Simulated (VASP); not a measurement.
Input of a VASP 6.6.1 run:

Contents of POSCAR:

```
SiO2                                    
1.0
    5.0211713824      0.0000000000      0.0000000000
   -2.5105856913      4.3484620229      0.0000000000
    0.0000000000     -0.0000000000      5.5101969449
  Si              O             
     3     6
Direct
     0.9999999999995097    0.4766586721426448    0.3333333300000021
     0.5233413278568578    0.5233413278573551    0.0000000000000000
     0.4766586721436324    1.0000000000000000    0.6666666699999979
     0.1593537168116321    0.7446434715190612    0.5382594672040728
     0.5852897547095679    0.8406462831904641    0.8715927972040749
     0.2553565284787929    0.4147102452904819    0.2049261372040777
     0.4147102452925780    0.2553565284809387    0.7950738627959222
     0.8406462831883253    0.5852897547095182    0.1284072027959252
     0.7446434715191109    0.1593537168095360    0.4617405327959274
```

INCAR.step1

```
  PREC = Accurate
  ENCUT = 450
  EDIFF = 1E-6
  ISMEAR = 0
  SIGMA = 0.02
  LREAL = False
  LASPH = True
  NELM = 120
  ALGO = Fast
  ISIF = 2
  LWAVE = False
  LCHARG = True
  NBANDS = 34
  KPAR = 4
```

The input KPOINTS.step1:

```
Automatic mesh
0
Gamma
  8 8 6
```

Contents of INCAR.step2:

```
  PREC = Accurate
  ENCUT = 450
  EDIFF = 1E-6
  ISMEAR = 0
  SIGMA = 0.05
  LREAL = False
  LASPH = True
  NELM = 120
  ALGO = Fast
  ISIF = 2
  LWAVE = False
  LCHARG = False
  NBANDS = 34
  KPAR = 4
  ICHARG = 11
```

File KPOINTS.step2:

```
path GMKGALHA,LM,KH
10
line-mode
reciprocal
 0.0000000000  0.0000000000  0.0000000000  G
 0.5000000000  0.0000000000  0.0000000000  M

 0.5000000000  0.0000000000  0.0000000000  M
 0.3333333333  0.3333333333  0.0000000000  K

 0.3333333333  0.3333333333  0.0000000000  K
 0.0000000000  0.0000000000  0.0000000000  G

 0.0000000000  0.0000000000  0.0000000000  G
 0.0000000000  0.0000000000  0.5000000000  A

 0.0000000000  0.0000000000  0.5000000000  A
 0.5000000000  0.0000000000  0.5000000000  L

 0.5000000000  0.0000000000  0.5000000000  L
 0.3333333333  0.3333333333  0.5000000000  H

 0.3333333333  0.3333333333  0.5000000000  H
 0.0000000000  0.0000000000  0.5000000000  A

 0.5000000000  0.0000000000  0.5000000000  L
 0.5000000000  0.0000000000  0.0000000000  M

 0.3333333333  0.3333333333  0.0000000000  K
 0.3333333333  0.3333333333  0.5000000000  H
```

Potentials or basis: VASP PAW LDA potentials, release 64 (Si, O).

Command:

```console
$ cat potpaw_LDA.64/Si/POTCAR potpaw_LDA.64/O/POTCAR > POTCAR
$ cp INCAR.step1 INCAR
$ cp KPOINTS.step1 KPOINTS
$ mpirun -np 4 vasp_std > vasp.out
$ cp INCAR.step2 INCAR
$ cp KPOINTS.step2 KPOINTS
$ mpirun -np 4 vasp_std > vasp.out
```

(1) What does it give for the band gap on the k mesh?

(2) What does it give for the band gap along the path?

## Answers

(1) 5.46 eV, indirect (least direct gap 5.80 eV).

(2) 5.45 eV, indirect (least direct gap 5.76 eV).

Caveat: the log is that of the step along the path at fixed density, whose energy, stress, charges and moments have no meaning.

Timing: the LDA band structure behind this (9 atoms in its input) took 55 s on 4 MPI ranks of Intel Xeon Platinum 8559C (Emerald Rapids). The host was shared with other jobs, which can slow a run.
